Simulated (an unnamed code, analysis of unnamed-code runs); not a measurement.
# Reproducing a measured zero-phonon line: NV- centre in diamond

How near does this set-up come to the measured zero-phonon line? Subject: NV- centre in diamond. Set-up: PBEsol, 216-site cell, PBEsol lattice, 420 eV, k: the zone centre alone. The model is a cell of 216 host atoms with 1 site emptied and N put on another atom's site. The excitation energy is a difference of total energies with one electron moved up within one spin channel. A larger cell tests how far the defect's images disturb the number.

**The experiment.** Zero-phonon line: 1.945 eV, by low-temperature optical absorption and emission (“NV- - N+ pair centre in 1b diamond”, 2018, arxiv:1807.08889). The runs below try to reproduce this.

Main program and level: unnamed code; plane-wave PAW DFT, PBEsol; relaxation of all atoms of a defect supercell.

**1. The starting structure**

The cell holds 215 atoms: 214 C and 1 N. Cell: a = 10.661 Å, b = 10.661 Å, c = 10.661 Å, α = 90.0°, β = 90.0°, γ = 90.0°. It derives from C (space group Fd-3m). Nearest the centre at fractional (0.500, 0.500, 0.500): N108 at 1.54 Å, C109 at 1.54 Å, C110 at 1.54 Å, C111 at 1.54 Å, C105 at 2.51 Å, C113 at 2.51 Å, C114 at 2.51 Å, C128 at 2.51 Å. The cell carries charge −1.

The host's primitive cell comes from a first run (plane-wave PAW DFT, PBEsol; relaxation of the host's cell and atoms): vectors of 2.513, 2.513 and 2.513 Å. That is 5.61 Å³ an atom, 1.1 % under the diffraction cell's volume. The supercell is built on it.

**2. Relaxation, charge −1**

Every later number rests on the structure around the defect, so the atoms are relaxed at the host's lattice first.

relax/input.yaml reads:

```yaml
relax:
  f_tol: 0.02
  max_steps: 80
  random_displacement: { amplitude: 0.02, seed: 380 }
crystal:
  lattice:
    - [10.66142552, 0.0, 0.0]
    - [0.0, 10.66142552, 0.0]
    - [0.0, 0.0, 10.66142552]
  atoms:
    - { symbol: C, position: [0.0, 0.0, 0.166666667] }
    - { symbol: C, position: [0.0, 0.166666667, 0.0] }
    - { symbol: C, position: [0.166666667, 0.0, 0.0] }
    - { symbol: C, position: [0.166666667, 0.166666667, 0.166666667] }
    - { symbol: C, position: [0.083333333, 0.083333333, 0.25] }
    - { symbol: C, position: [0.083333333, 0.25, 0.083333333] }
    - { symbol: C, position: [0.25, 0.083333333, 0.083333333] }
    - { symbol: C, position: [0.25, 0.25, 0.25] }
    - { symbol: C, position: [0.0, 0.0, 0.5] }
    - { symbol: C, position: [0.0, 0.166666667, 0.333333333] }
    - { symbol: C, position: [0.166666667, 0.0, 0.333333333] }
    - { symbol: C, position: [0.166666667, 0.166666667, 0.5] }
    - { symbol: C, position: [0.083333333, 0.083333333, 0.583333333] }
    - { symbol: C, position: [0.083333333, 0.25, 0.416666667] }
    - { symbol: C, position: [0.25, 0.083333333, 0.416666667] }
    - { symbol: C, position: [0.25, 0.25, 0.583333333] }
    - { symbol: C, position: [0.0, 0.0, 0.833333333] }
    - { symbol: C, position: [0.0, 0.166666667, 0.666666667] }
    - { symbol: C, position: [0.166666667, 0.0, 0.666666667] }
    - { symbol: C, position: [0.166666667, 0.166666667, 0.833333333] }
    - { symbol: C, position: [0.083333333, 0.083333333, 0.916666667] }
    - { symbol: C, position: [0.083333333, 0.25, 0.75] }
    - { symbol: C, position: [0.25, 0.083333333, 0.75] }
    - { symbol: C, position: [0.25, 0.25, 0.916666667] }
    - { symbol: C, position: [0.0, 0.333333333, 0.166666667] }
    - { symbol: C, position: [0.0, 0.5, 0.0] }
    - { symbol: C, position: [0.166666667, 0.333333333, 0.0] }
    - { symbol: C, position: [0.166666667, 0.5, 0.166666667] }
    - { symbol: C, position: [0.083333333, 0.416666667, 0.25] }
    - { symbol: C, position: [0.083333333, 0.583333333, 0.083333333] }
[... 77 lines left out ...]
    - { symbol: "N", position: [0.416666667, 0.416666667, 0.583333333] }
[... 99 lines left out ...]
    - { symbol: C, position: [0.666666667, 0.666666667, 0.833333333] }
    - { symbol: C, position: [0.666666667, 0.833333333, 0.666666667] }
    - { symbol: C, position: [0.833333333, 0.666666667, 0.666666667] }
    - { symbol: C, position: [0.833333333, 0.833333333, 0.833333333] }
    - { symbol: C, position: [0.75, 0.75, 0.916666667] }
    - { symbol: C, position: [0.75, 0.916666667, 0.75] }
    - { symbol: C, position: [0.916666667, 0.75, 0.75] }
    - { symbol: C, position: [0.916666667, 0.916666667, 0.916666667] }
total_charge: -1
basis:
  ecutwfc: 420
  xc_grid: 2
hamiltonian:
  xc: pbesol
kpoints:
  mp_grid: { grid: [1, 1, 1] }
magnetization:
  spin_polarized: true
  initial_magnetization: 2
  spin_locking: { lock_magnetization: hard }
scf:
  occupations: { method: fermi_dirac, width: 0.01 }
  max_iter: 120
output:
  forces: true
checkpoint:
  write: "../relax.run"
  compress: false
  write_wavefunctions: true
  write_every: 100000
```

Command:

```console
$ dft run input.yaml --threads 32 --pin off --max-ram 84787MiB --backend cuda --events-out ev --progress --plain --runs-dir out --max-vram 78GiB
```

Numbers of over 12 decimals in the logs are rounded to 6 here.

The log of the run:

```text
[... repeated set-up lines and file paths are left out, and long positions are rounded to six places ...]
Engine: dft, aarch64-unknown-linux-gnu
Pseudopotentials: kind: paw
Pseudopotential: C, paw, valence charge 4, recommended cutoff 420 eV (normal), C.paw
Pseudopotential: N, paw, valence charge 5, recommended cutoff 420 eV (normal), N.paw
Functional definition: PBEsol
  exchange = pbesol_x
  correlation = pbesol_c
[...]
Crystal: 215 atoms, lattice volume = 1211.842 Å³
Basis set: ecut = 420 eV, 23703 PW (Γ), exchange–correlation on 144×144×144 points (8 copies of the dense FFT grid, shifted against one another)
Bands: 647, of which v1, the nominal top of the filled ones, is band 431 counted from 1 (430 counted from 0)
Symmetry: 1 space group operations
k-points: 1
Non-local potential: C, projectors of the file, l = 0: 2, l = 1: 2, l = 2: 1
Non-local potential: N, projectors of the file, l = 0: 2, l = 1: 2, l = 2: 1
PAW form: soft (Blöchl's): semilocal exchange-correlation on the pseudo side does not see the compensation charge
PAW frozen core: C, regenerated for the run's functional, and the local potential with it (the file was generated under x = pbe(κ = 0.804, μ = 0.219515), c = pbe(β = 0.066725))
PAW frozen core: N, regenerated for the run's functional, and the local potential with it (the file was generated under x = pbe(κ = 0.804, μ = 0.219515), c = pbe(β = 0.066725))
PAW one-centre angular grid: C, 110 points (default); XC on 64 Gauss nodes
PAW one-centre angular grid: N, 110 points (default); XC on 64 Gauss nodes
Initial density: superposition of atomic densities (chi_scale 0.1, normalization cell, long waves kept (reshape's long-wave potential 0.20 eV rms))
Starting moments: Σ|m| = 2 μB on 215 of 215 sites
Initial wavefunctions: pseudopotential atomic-orbital guess
[...]
Functional: x = pbesol(κ = 0.804, μ = 0.123457), c = pbesol(β = 0.046)
SCF iter   1: F=—  HF=-53196.684027 eV  |Δ(HF+E_count)|=         —  Δρ=7.06e-2 (↑7.06e-2 ↓7.03e-2)  dr2=1.68e2  dr2_m=6.53e-1  M=2.000 μB ∫|m|=2.009 μB  Hψ=5262
preconditioner: auto → Resta (q_TF=auto, 2.578 Å⁻¹)  ε∞=4.3  [insulator: Δε(μ)=0.578 eV  Ē_g=17.182 eV  σ=0.010 eV  W_gap=1.00  n_scr=364 (ndim 8)  ℏωp=31.3 eV  f_vac=0.000  D(μ)=0.00/eV (n_scr^D=0)  ε∞_Penn≈4.3]
spin=Collinear: Resta preconditioning applied to the charge; magnetization (m = ρ↑ − ρ↓) channel mixes plain (no charge-response kernel on spin).
SCF iter   2: F=—  HF=-53171.139759 eV  |Δ(HF+E_count)|=    2.55e1  Δρ=5.12e-2 (↑5.12e-2 ↓5.10e-2)  dr2=9.01e1  dr2_m=3.54e-1  M=2.000 μB ∫|m|=2.018 μB  Hψ=2363
[...]
SCF iter   8: F=-53140.068033 eV  HF=-53140.068033 eV  |Δ(HF+E_count)|=   9.55e-6  Δρ=3.92e-6 (↑3.92e-6 ↓3.89e-6)  dr2=4.70e-7  dr2_m=2.43e-8  M=2.000 μB ∫|m|=2.184 μB  Hψ=2793
SCF 1 converged in 8 iterations: F = -53140.068033 eV  dr2 = 4.70e-7
  greatest PAW one-centre occupation: 0.793 electrons in one spin orbital (limit 2), on the N atom at site 107 (counted from 0), in its partial waves of l = 0
relax step   1: F+E_penalty+E_count = -53140.06803253 eV  Δ(F+E_penalty+E_count) = +0.000e0 eV  max|allowed force component| = 2.294e0 eV/Å  Δτ_max = 0.0000 Å  (8 SCF iters, dr2 threshold 1.00e-5 eV, accepted)
[... the SCF cycles and remarks between the steps are left out from here to the last step ...]
relax step   2: F+E_penalty+E_count = -53142.21180691 eV  Δ(F+E_penalty+E_count) = -2.144e0 eV  max|allowed force component| = 1.167e0 eV/Å  Δτ_max = 0.1115 Å  (5 SCF iters, dr2 threshold 1.00e-4 eV, accepted)
relax step   3: F+E_penalty+E_count = -53142.65340290 eV  Δ(F+E_penalty+E_count) = -4.416e-1 eV  max|allowed force component| = 1.294e0 eV/Å  Δτ_max = 0.0661 Å  (5 SCF iters, dr2 threshold 8.52e-5 eV, accepted)
relax step   4: F+E_penalty+E_count = -53142.73716443 eV  Δ(F+E_penalty+E_count) = -8.376e-2 eV  max|allowed force component| = 8.972e-2 eV/Å  Δτ_max = 0.0393 Å  (4 SCF iters, dr2 threshold 1.00e-4 eV, accepted)
relax step   5: F+E_penalty+E_count = -53142.73964700 eV  Δ(F+E_penalty+E_count) = -2.483e-3 eV  max|allowed force component| = 3.723e-2 eV/Å  Δτ_max = 0.0037 Å  (5 SCF iters, dr2 threshold 5.03e-7 eV, accepted)
[...]
SCF iter   1: F=—  HF=-53142.738955 eV  |Δ(HF+E_count)|=         —  Δρ=6.51e-5 (↑6.46e-5 ↓6.51e-5)  dr2=8.24e-5  dr2_m=5.00e-7  M=2.000 μB ∫|m|=2.224 μB  Hψ=3078
[...]
SCF iter   2: F=—  HF=-53142.739767 eV  |Δ(HF+E_count)|=   8.13e-4  Δρ=4.35e-5 (↑4.32e-5 ↓4.35e-5)  dr2=3.01e-5  dr2_m=2.69e-7  M=2.000 μB ∫|m|=2.224 μB  Hψ=1992
SCF iter   3: F=—  HF=-53142.739761 eV  |Δ(HF+E_count)|=   6.22e-6  Δρ=1.02e-5 (↑1.01e-5 ↓1.02e-5)  dr2=1.37e-6  dr2_m=2.08e-8  M=2.000 μB ∫|m|=2.224 μB  Hψ=1749
SCF iter   4: F=-53142.739761 eV  HF=-53142.739761 eV  |Δ(HF+E_count)|=   1.96e-7  Δρ=9.04e-7 (↑8.78e-7 ↓9.04e-7)  dr2=2.00e-8  dr2_m=3.96e-10  M=2.000 μB ∫|m|=2.224 μB  Hψ=3907
SCF 6 converged in 4 iterations: F = -53142.739761 eV  dr2 = 2.00e-8
relax step   6: F+E_penalty+E_count = -53142.73976100 eV  Δ(F+E_penalty+E_count) = -1.140e-4 eV  max|allowed force component| = 7.978e-3 eV/Å  Δτ_max = 0.0027 Å  (4 SCF iters, accepted)
[...]
NSCF: frozen V_eff on 1 k-points
the band table was solved once a step of the walk had ended and its energy, with any forces and stress, was formed, with the checks that follow a solve (6414 applications of the Hamiltonian). They found nothing against the state; [...]
SCF converged after 4 iterations
Magnetization: 2.0000 μB (432.0000 up, 430.0000 down)
Absolute magnetization: 2.2244 μB (∫|ρ↑−ρ↓|, with the PAW one-centre terms)
Spin contamination: 0.0072 ħ² per cell (⟨S²⟩ above its minimum at these occupations)
Per-site moments (μB) at R_I (Å): [(-1.8137129371827725e-6, 0.634654), (3.445065100239927e-5, 0.634331), (3.446102176929874e-5, 0.634330), [... 6 left out ...]
Free energy (F): -53142.739761 eV
Harris-Foulkes:  -53142.739761 eV  (|F-HF|=9.31e-10)
Internal energy: -53142.739761 eV  (E = F + TS)
E sigma→0 (E₀):  -53142.739761 eV
Fermi energy:    15.813535 (↑ 16.344049, ↓ 15.435699) eV
--- Per-component energies (eV) ---
  E_band       = 3741.193086
  E_kinetic    = 19921.641858
  E_local      = -13334.146053  (includes V_loc(G=0)·N_el)
  E_nonlocal   = 5775.621289
  E_hartree    = 2930.505649
  E_xc         = -10438.304375
  E_vxc        = -13001.269071  (∫ρ·V_xc dr)
  E_paw        = -20532.784289  (= ΣΔE_a)
  E_vpaw       = -1481.668250  (= ΣTr[D̂ρ^β])
  E_aug_tail   = 0.001948  (compensation charges beyond the density's cutoff)
  E_ewald      = -37469.819396
  E_core_change = 4.543607  (= ΣΔE_core)
  E_smearing   = -0.000000  (= −TS)
  E_closure    = 0.000000  (closes the sum)
  E_deformation_potential = -21.690624  (in the stress; not in F)
  Σ components = -53142.739761   (vs F -53142.739761, Δ=0.00e0)
--- Forces (eV/Å), atoms counted from 1 ---
  atom   1  C      0.00014068     0.00011467     0.00015316
  atom   2  C     -0.00005038    -0.00051523    -0.00003642
  [... 4 atoms left out ...]
  [... 209 more lines of this table ...]
  max |Σ_I F_I| component: 3.69e-5 eV/Å
--- Band table (eV) ---
  k-point 0 ↑: bands = ["-8.3241", "-7.4883", "-7.3029", "-7.3029", "-7.2600", "-7.2600", "-7.1754", "-6.6356", "-6.2886", "-6.2886", [... rest cut ...]
  k-point 0 ↓: bands = ["-8.3188", "-7.4847", "-7.3002", "-7.3002", "-7.2529", "-7.2529", "-7.1637", "-6.6318", "-6.2864", "-6.2863", [... rest cut ...]
--- Relaxed structure (6 steps of the walk, 6 accepted, 0 SCFs on fresh bases) ---
  F+E_penalty+E_count = -53142.73976100 eV   max|allowed force component| = 7.978e-3 eV/Å
  atoms:
    - { symbol: C, position: [5.3221064874512455e-6, 0.000135, 0.166703] }
    - { symbol: C, position: [-0.000165, 0.166759, 9.511347172365167e-5] }
    [... 4 atoms left out ...]
  [... 209 more lines of this table ...]
```

Run time: 8.2 s. Hardware: 1 × NVIDIA GB200 with 32 threads of Arm Neoverse V2, shared host; peak memory 1.8 GiB; 38 s of CPU time.

Relaxation path:

```
step  energy less that of the first step (eV)  largest force component (eV/Å)
   1                                   0.0000                          2.2939
   2                                  -2.1438                          1.1674
   3                                  -2.5854                          1.2942
   4                                  -2.6691                          0.0897
   5                                  -2.6716                          0.0372
   6                                  -2.6717                          0.0080
```

The atoms that moved most (Å, from the sites as typed, ahead of the random displacement):

```
atom      dx      dy      dz  length
N108  -0.084  -0.084   0.085   0.146
C111   0.062   0.062   0.035   0.094
C110   0.062  -0.035  -0.062   0.094
C109  -0.035   0.062  -0.062   0.094
C105   0.002   0.002   0.044   0.044
C113   0.002  -0.044  -0.002   0.044
C114  -0.044   0.002  -0.002   0.044
C185  -0.015   0.010  -0.021   0.028
```

Neighbours of the ideal centre at the end:

```
atom  distance (Å)
C110         1.630
C111         1.631
C109         1.631
N108         1.685
C176         2.487
C185         2.487
C107         2.487
C138         2.488
C106         2.488
C128         2.489
C114         2.509
C105         2.510
C177         2.510
C113         2.510
C200         2.511
C130         2.511
```

Numbers from this step:

```yaml
free_energy: -53142.7398 eV
total_moment: 2 μB
integral_of_the_absolute_spin_density: 2.224 μB
spin_contamination: 0.007155
```

The relaxation ends 12 meV an atom lower than the displaced start, with a largest force component of 0.0080 eV/Å.

(Part 1 of 3 ends here.)

[Logs are printed without paths, hosts, clocks, repeated set-up lines and the standing remarks that a program may print on its own settings, such as how far it seeks lower states.]

[Hosts, paths, dates, database ids (printed as entryN), source tags and the programs' standing remarks are cut or masked in the printed files.]

[For some hosts the program warned that the k-mesh of the response run may be too coarse for force constants and the static dielectric constant; such warnings are not shown here.]
